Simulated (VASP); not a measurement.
# CdS (Hawleyite) (F-43m) in VASP: notebook, part 2 of 2

VASP 6.6.1.

### Step 5. Single point, HSE06

Input file POSCAR:

```
CdS
1.0
    0.0000000000      2.9165000000      2.9165000000
    2.9165000000      0.0000000000      2.9165000000
    2.9165000000      2.9165000000      0.0000000000
Cd S
1 1
Direct
    0.0000000000      0.0000000000      0.0000000000
    0.7500000000      0.7500000000      0.7500000000
```

Input file INCAR.step1:

```
PREC = Accurate ; ENCUT = 520
EDIFF = 1E-5 ; ISMEAR = 0
SIGMA = 0.01 ; LREAL = F
LASPH = T ; NELM = 100
ALGO = Normal ; ISIF = 2
LWAVE = T ; LCHARG = F
NBANDS = 17 ; NKRED = 1
GGA = PE
```

Input file INCAR.step2:

```
PREC = Accurate ; ENCUT = 520
EDIFF = 1E-6 ; ISMEAR = 0
SIGMA = 0.01 ; LREAL = F
LASPH = T ; NELM = 100
ALGO = Normal ; ISIF = 2
LWAVE = F ; LCHARG = F
GGA = PE ; LHFCALC = T
HFSCREEN = 0.2 ; PRECFOCK = Fast
NBANDS = 17 ; NKRED = 1
ISTART = 1
```

Input file KPOINTS:

```
Automatic mesh
0
Gamma
  6 6 6
```

Potentials or basis: VASP PAW PBE potentials, release 64 (Cd, S).

Run with:

```console
cat potpaw_PBE.64/Cd/POTCAR potpaw_PBE.64/S/POTCAR > POTCAR
cp INCAR.step1 INCAR
mpirun -np 1 vasp_std > vasp.out
cp INCAR.step2 INCAR
mpirun -np 1 vasp_std > vasp.out
```

OUTCAR:

```text
PREC = Accurate
   ENCUT = 520
   EDIFF = 1E-6
   ISMEAR = 0
   LREAL = F
   LASPH = T
   NELM = 100
   ISIF = 2
   GGA = PE
   LHFCALC = T
   HFSCREEN = 0.2
   PRECFOCK = Fast
   NKRED = 1
   ISTART = 1

 Found     16 irreducible k-points:

 Following reciprocal coordinates:
            Coordinates               Weight
  0.000000  0.000000  0.000000      1.000000
  0.166667  0.000000  0.000000      8.000000
  0.333333  0.000000  0.000000      8.000000
  0.500000  0.000000  0.000000      4.000000
  0.166667  0.166667  0.000000      6.000000
  0.333333  0.166667  0.000000     24.000000
   k-points           NKPTS =     16   k-points in BZ     NKDIM =    216   number of bands    NBANDS=     17
   number of dos      NEDOS =    301   number of ions     NIONS =      2
   total plane-waves  NPLWV =  32768
   dimension x,y,z NGX =    32 NGY =   32 NGZ =   32
   dimension x,y,z NGXF=    64 NGYF=   64 NGZF=   64
   ions per type =               1   1
   NGX,Y,Z   is equivalent  to a cutoff of  12.90, 12.90, 12.90 a.u.
   NGXF,Y,Z  is equivalent  to a cutoff of  25.80, 25.80, 25.80 a.u.
 SYSTEM =  unknown system
   PREC   = accura    normal or accurate (medium, high low for compatibility)
   ISTART =      1    job   : 0-new  1-cont  2-samecut
   ICHARG =      0    charge: 1-file 2-atom 10-const
   ISPIN  =      1    spin polarized calculation?
   LNONCOLLINEAR =      F non collinear calculations
   LSORBIT =      F    spin-orbit coupling
   LASPH  =      T    aspherical Exc in radial PAW
   ENCUT  =  520.0 eV  38.22 Ry    6.18 a.u.   7.67  7.67  7.67*2*pi/ulx,y,z
   NELM   =    100;   NELMIN=  2; NELMDL=  0     # of ELM steps
   EDIFF  = 0.1E-05   stopping-criterion for ELM
   LREAL  =      F    real-space projection
   EDIFFG = 0.1E-04   stopping-criterion for IOM
   NSW    =      0    number of steps for IOM
   IBRION =     -1    ionic relax: 0-MD 1-quasi-New 2-CG
   NFREE  =      0    steps in history (QN), initial steepest desc. (CG)
   ISIF   =      2    stress and relaxation
   ISYM   =      3    0-nonsym 1-usesym 2-fastsym
   POTIM  = 0.5000    time-step for ionic-motion
   TEBEG  =    0.0;   TEEND  =   0.0 temperature during run
[... 18 lines left out ...]
   ENCUT4O =  -1.0   cutoff for four orbital integrals eV
   NKREDX  =     1    reduce k-point grid by
   NKREDY  =     1    reduce k-point grid by
   NKREDZ  =     1    reduce k-point grid by
   AEXX    =    0.2500 exact exchange contribution
   HFSCREEN=    0.2000 screening length (either q_TF or 0.3 A-1)
   HFSCREENC=   0.2000 screening length for correlation (either q_TF or 0.3 A-1)
   ENCUTFOCK=  -1.0 apply spherical cutoff to Coloumb kernel
   IVDW    =     0    specifies the selected vdW correction
   LEPSILON=     F    determine dielectric tensor
   LRPA    =     F    only Hartree local field effects (RPA)
 non-spin polarized calculation
 Gauss-broadening in eV      SIGMA  =   0.01
  energy-cutoff  :      520.00
  volume of cell :       49.62
 maximum number of plane-waves:      1363
 NGX is ok and might be reduce to    32
  NGX = 18; NGY = 18; NGZ = 18

 number of electron      18.0000004 magnetization

 Free energy of the ion-electron system (eV)
  ---------------------------------------------------
  ext. energy  EPLUGINS =         0.00000000
  ---------------------------------------------------
  free energy    TOTEN  =        -7.63114972 eV

  energy without entropy =       -7.63114972  energy(sigma->0) =       -7.63114972

 E-fermi :   0.7510     XC(G=0):  -7.5798

 val. band max:        0.6530281856   @ k =   0.0000   0.0000   0.0000
 cond. band min:       2.8405098967   @ k =   0.0000   0.0000   0.0000
 fundamental gap:      2.1874817111
 Fermi energy:         0.7509586931

 k-point     1 :       0.0000    0.0000    0.0000
  band No.  band energies     occupation
      1     -12.9147      2.00000
      2      -8.2038      2.00000
      3      -8.2038      2.00000
      4      -8.2038      2.00000
      5      -7.7193      2.00000
      6      -7.7193      2.00000
[... 97 lines left out ...]
      4      -7.8684      2.00000
      5      -7.6803      2.00000
      6      -7.6799      2.00000
[... 9 lines left out ...]
     16      14.9172      0.00000
     17      17.7002      0.00000

 [... further k-points ...]

------------------------ aborting loop because EDIFF is reached ----------------------------------------

  FORCE on cell =-STRESS in cart. coord.  units (eV):
  Direction    XX          YY          ZZ          XY          YZ          ZX
  --------------------------------------------------------------------------------------
  -------------------------------------------------------------------------------------
  Total        0.6229111      0.6229111      0.6229111      0.0000000     -0.0000000      0.0000000
  in kB       20.1150304     20.1150304     20.1150304      0.0000000     -0.0000000      0.0000000
  external PRESSURE =      20.1150304 kB  Pullay stress =       0.0000000 kB

 VOLUME and BASIS-vectors are now :
 -----------------------------------------------------------------------------
  energy-cutoff  :      520.00
  volume of cell :       49.62
      direct lattice vectors                 reciprocal lattice vectors
     0.000000000  2.916500000  2.916500000    -0.171438368  0.171438368  0.171438368
     2.916500000  0.000000000  2.916500000     0.171438368 -0.171438368  0.171438368
     2.916500000  2.916500000  0.000000000     0.171438368  0.171438368 -0.171438368

 POSITION                                       TOTAL-FORCE (eV/Angst)
 -----------------------------------------------------------------------------------
      0.00000      0.00000      0.00000        -0.000000     -0.000000     -0.000000
      4.37475      4.37475      4.37475         0.000000      0.000000      0.000000
 -----------------------------------------------------------------------------------
    total drift:                               -0.000067     -0.000061     -0.000046

  FREE ENERGIE OF THE ION-ELECTRON SYSTEM (eV)
  ---------------------------------------------------
  free  energy   TOTEN  =        -7.6311497212 eV

  energy  without entropy=       -7.6311497212  energy(sigma->0) =       -7.63114972
```

OSZICAR.step1:

```text
N       E                     dE             d eps       ncg     rms          rms(c)
DAV:   1     0.104520641778E+03    0.10452E+03   -0.90696E+03   568   0.965E+02
DAV:   2    -0.235426209421E+01   -0.10687E+03   -0.99777E+02   639   0.239E+02
DAV:   3    -0.663736957713E+01   -0.42831E+01   -0.42666E+01   670   0.489E+01
DAV:   4    -0.666422118012E+01   -0.26852E-01   -0.26844E-01   698   0.386E+00
DAV:   5    -0.666453981831E+01   -0.31864E-03   -0.31863E-03   656   0.400E-01    0.812E+00
DAV:   6    -0.613807726378E+01    0.52646E+00   -0.76168E-01   788   0.109E+01    0.653E+00
DAV:   7    -0.611857470220E+01    0.19503E-01   -0.19704E-01   631   0.288E+00    0.315E+00
DAV:   8    -0.611891783504E+01   -0.34313E-03   -0.17646E-02   585   0.160E+00    0.320E-01
DAV:   9    -0.611886994531E+01    0.47890E-04   -0.19986E-03   623   0.642E-01    0.590E-02
DAV:  10    -0.611898159708E+01   -0.11165E-03   -0.23436E-04   620   0.158E-01    0.654E-02
DAV:  11    -0.611906509379E+01   -0.83497E-04   -0.14415E-04   595   0.845E-02    0.290E-02
DAV:  12    -0.611905873941E+01    0.63544E-05   -0.18971E-05   530   0.545E-02
   1 F= -.61190587E+01 E0= -.61190587E+01  d E =-.472308E-23
```

Run time: 13 min. Hardware: 1 thread of Intel Xeon Platinum 8488C (Sapphire Rapids), shared host; peak memory 0.3 GiB.

The run converged, but some of its settings lie outside the range that counts as converged, so its numbers aren't taken as properties of the crystal.

What came out:

| Item | Value |
| --- | --- |
| Free energy | -7.6311 eV |
| Pressure | 2.0 GPa |
| Band gap on the k mesh | 2.19 eV, direct |

Caveat: the PAW data sets were made with another functional, which shifts forces and pressure a little.

### Step 6. Single point, PBE (grid = ENCUT=400 dk=1.6 cell=3x3x2 ISMEAR=0 SIGMA=0.05 LREAL=Auto EDIFF=1e-06)

Input file INCAR:

```
SYSTEM = CdS
PREC = Accurate
ENCUT = 400
EDIFF = 1E-6
ISMEAR = 0
SIGMA = 0.05
LREAL = Auto
LASPH = .True.
NELM = 120
ALGO = Fast
ISIF = 2
LWAVE = .False.
LCHARG = .False.
GGA = PE
NBANDS = 174
```

Input file KPOINTS:

```
Automatic mesh
0
Gamma
  1 1 1
  0 0 0
```

Input file POSCAR:

```
CdS
1.0
    0.0000000000      8.7495000000      8.7495000000
    8.7495000000      0.0000000000      8.7495000000
    5.8330000000      5.8330000000      0.0000000000
Cd S
18 18
Direct
    0.0000000000      0.0000000000      0.0000000000
    0.0000000000      0.0000000000      0.5000000000
    0.0000000000      0.3333333333      0.0000000000
    0.0000000000      0.3333333333      0.5000000000
    0.0000000000      0.6666666667      0.0000000000
    0.0000000000      0.6666666667      0.5000000000
    0.3333333333      0.0000000000      0.0000000000
    0.3333333333      0.0000000000      0.5000000000
    0.3333333333      0.3333333333      0.0000000000
    0.3333333333      0.3333333333      0.5000000000
    0.3333333333      0.6666666667      0.0000000000
    0.3333333333      0.6666666667      0.5000000000
    0.6666666667      0.0000000000      0.0000000000
    0.6666666667      0.0000000000      0.5000000000
    0.6666666667      0.3333333333      0.0000000000
    0.6666666667      0.3333333333      0.5000000000
    0.6666666667      0.6666666667      0.0000000000
    0.6666666667      0.6666666667      0.5000000000
    0.2500000000      0.2500000000      0.3750000000
    0.2500000000      0.2500000000      0.8750000000
    0.2500000000      0.5833333333      0.3750000000
    0.2500000000      0.5833333333      0.8750000000
    0.2500000000      0.9166666667      0.3750000000
    0.2500000000      0.9166666667      0.8750000000
    0.5833333333      0.2500000000      0.3750000000
    0.5833333333      0.2500000000      0.8750000000
    0.5833333333      0.5833333333      0.3750000000
    0.5833333333      0.5833333333      0.8750000000
    0.5833333333      0.9166666667      0.3750000000
    0.5833333333      0.9166666667      0.8750000000
    0.9166666667      0.2500000000      0.3750000000
    0.9166666667      0.2500000000      0.8750000000
    0.9166666667      0.5833333333      0.3750000000
    0.9166666667      0.5833333333      0.8750000000
    0.9166666667      0.9166666667      0.3750000000
    0.9166666667      0.9166666667      0.8750000000
```

Potentials or basis: VASP PAW PBE potentials, release 64 (Cd, S).

Run with:

```console
cat potpaw_PBE.64/Cd/POTCAR potpaw_PBE.64/S/POTCAR > POTCAR
mpirun -np 1 vasp_std > vasp.out
```

OUTCAR:

```text
SYSTEM = CdS
   PREC = Accurate
   ENCUT = 400
   EDIFF = 1E-6
   ISMEAR = 0
   LREAL = Auto
   LASPH = .True.
   NELM = 120
   ISIF = 2
   GGA = PE

 Found      1 irreducible k-points:

 Following reciprocal coordinates:
            Coordinates               Weight
  0.000000  0.000000  0.000000      1.000000
   k-points           NKPTS =      1   k-points in BZ     NKDIM =      1   number of bands    NBANDS=    174
   number of dos      NEDOS =    301   number of ions     NIONS =     36
   total plane-waves  NPLWV = 381024
   dimension x,y,z NGX =    84 NGY =   84 NGZ =   54
   dimension x,y,z NGXF=   168 NGYF=  168 NGZF=  108
   ions per type =              18  18
   NGX,Y,Z   is equivalent  to a cutoff of  11.29, 11.29, 10.88 a.u.
   NGXF,Y,Z  is equivalent  to a cutoff of  22.57, 22.57, 21.77 a.u.
 SYSTEM =  CdS
   PREC   = accura    normal or accurate (medium, high low for compatibility)
   ISTART =      0    job   : 0-new  1-cont  2-samecut
   ICHARG =      2    charge: 1-file 2-atom 10-const
   ISPIN  =      1    spin polarized calculation?
   LNONCOLLINEAR =      F non collinear calculations
   LSORBIT =      F    spin-orbit coupling
   LASPH  =      T    aspherical Exc in radial PAW
   ENCUT  =  400.0 eV  29.40 Ry    5.42 a.u.  20.18 20.18 13.45*2*pi/ulx,y,z
   NELM   =    120;   NELMIN=  2; NELMDL= -5     # of ELM steps
   EDIFF  = 0.1E-05   stopping-criterion for ELM
   LREAL  =      T    real-space projection
   EDIFFG = 0.1E-04   stopping-criterion for IOM
   NSW    =      0    number of steps for IOM
[... 5 lines left out ...]
   TEBEG  =    0.0;   TEEND  =   0.0 temperature during run
   PSTRESS=    0.0 pullay stress
   NELECT =     324.0000    total number of electrons
   NUPDOWN=      -1.0000    fix difference up-down
   EMIN   =  10.00;   EMAX   =-10.00  energy-range for DOS
   EFERMI =   0.00;   METHOD = LEGACY
   ISMEAR =     0;   SIGMA  =   0.05  broadening in eV -4-tet -1-fermi 0-gaus
   EFERMI_NEDOS =   21; number of points for ismear=-14 and -15
   IALGO  =     68    algorithm
   IMIX   =      4    mixing-type and parameters
     AMIX     =   0.40;   BMIX     =  1.00
     AMIX_MAG =   1.60;   BMIX_MAG =  1.00
  volume/ion in A,a.u.               =      24.81       167.41
  Fermi-wavevector in a.u.,A,eV,Ry     =   1.167599  2.206442 18.548649  1.363287
  Thomas-Fermi vector in A             =   2.304097
   LORBIT       =      0    0 simple, 1 ext, 2 COOP (PROOUT), +10 PAW based schemes
   GGA     = PE    functional components
   LHFCALC =     F    Hartree Fock is set to
   AEXX    =    0.0000 exact exchange contribution
   IVDW    =     0    specifies the selected vdW correction
   LEPSILON=     F    determine dielectric tensor
   LRPA    =     F    only Hartree local field effects (RPA)
 non-spin polarized calculation
 RMM-DIIS sequential band-by-band and
 Gauss-broadening in eV      SIGMA  =   0.05
  energy-cutoff  :      400.00
  volume of cell :      893.08
 maximum number of plane-waves:     16183
 NGX is ok and might be reduce to    84
   NGX = 41   NGY = 41   NGZ = 27

 number of electron     323.9999967 magnetization

 Free energy of the ion-electron system (eV)
  ---------------------------------------------------
  ext. energy  EPLUGINS =         0.00000000
  ---------------------------------------------------
  free energy    TOTEN  =      -105.63193181 eV

  energy without entropy =     -105.63193181  energy(sigma->0) =     -105.63193181

 E-fermi :   1.6905     XC(G=0):  -9.1114

 val. band max:        1.4222514767   @ k =   0.0000   0.0000   0.0000
 cond. band min:       2.5119320017   @ k =   0.0000   0.0000   0.0000
 fundamental gap:      1.0896805250
 Fermi energy:         1.6905118296

 k-point     1 :       0.0000    0.0000    0.0000
  band No.  band energies     occupation
      1     -10.9456      2.00000
      2     -10.6233      2.00000
      3     -10.6233      2.00000
      4     -10.6233      2.00000
      5     -10.6233      2.00000
      6     -10.5206      2.00000
[... 166 lines left out ...]
    173       5.4150      0.00000
    174       5.4317      0.00000

------------------------ aborting loop because EDIFF is reached ----------------------------------------

  FORCE on cell =-STRESS in cart. coord.  units (eV):
  Direction    XX          YY          ZZ          XY          YZ          ZX
  --------------------------------------------------------------------------------------
  -------------------------------------------------------------------------------------
  Total       22.5584388     22.5584388     16.0114554      6.4336473      1.0910690      1.0910694
  in kB       40.4698112     40.4698112     28.7245312     11.5419554      1.9573765      1.9573772
  external PRESSURE =      36.5547179 kB  Pullay stress =       0.0000000 kB

 VOLUME and BASIS-vectors are now :
 -----------------------------------------------------------------------------
  energy-cutoff  :      400.00
  volume of cell :      893.08
      direct lattice vectors                 reciprocal lattice vectors
     0.000000000  8.749500000  8.749500000    -0.057146123  0.057146123  0.057146123
     8.749500000  0.000000000  8.749500000     0.057146123 -0.057146123  0.057146123
     5.833000000  5.833000000  0.000000000     0.085719184  0.085719184 -0.085719184

 POSITION                                       TOTAL-FORCE (eV/Angst)
 -----------------------------------------------------------------------------------
      0.00000      0.00000      0.00000         0.041320      0.041320      0.152906
      2.91650      2.91650      0.00000         0.041320      0.041320      0.152906
      2.91650      0.00000      2.91650         0.041320      0.041320      0.152906
      5.83300      2.91650      2.91650         0.041320      0.041320      0.152906
      5.83300      0.00000      5.83300         0.041320      0.041320      0.152906
      8.74950      2.91650      5.83300         0.041320      0.041320      0.152906
[... 28 lines left out ...]
     10.20775     10.20775     16.04075        -0.041320     -0.041320     -0.152906
     13.12425     13.12425     16.04075        -0.041320     -0.041320     -0.152906
 -----------------------------------------------------------------------------------
    total drift:                               -0.005728     -0.005728     -0.001658

  FREE ENERGIE OF THE ION-ELECTRON SYSTEM (eV)
  ---------------------------------------------------
  free  energy   TOTEN  =      -105.6319318145 eV

  energy  without entropy=     -105.6319318145  energy(sigma->0) =     -105.63193181
```

Run time: 4.9 min. Hardware: 1 thread of Intel Xeon Platinum 8375C at 2.90GHz (Ice Lake), shared host; peak memory 0.78 GiB.

The run converged, but some of its settings lie outside the range that counts as converged, so its numbers aren't taken as properties of the crystal.

Results:

```
Free energy            : -105.6319 eV
Pressure               : 3.7 GPa
Band gap on the k mesh : 1.09 eV
```

Caveat: the k mesh is coarse (spacing up to 0.93 Å⁻¹), so the values aren't converged; the result breaks the symmetry of the cell; an odd mesh through Γ misses points on the zone boundary, where band edges often lie; the run breaks the cell's symmetry a little.

### Step 7. For comparison

An earlier run on the cell as given: functional PBE; potentials or basis VASP PAW PBE potentials, release 64 (Cd, S); cutoff 520 eV; k mesh 8 × 8 × 8; occupations fermi-dirac, width 0.05 eV; no spin polarisation.

* Pressure: 3.2 GPa
* Band gap on the k mesh: 1.15 eV, direct
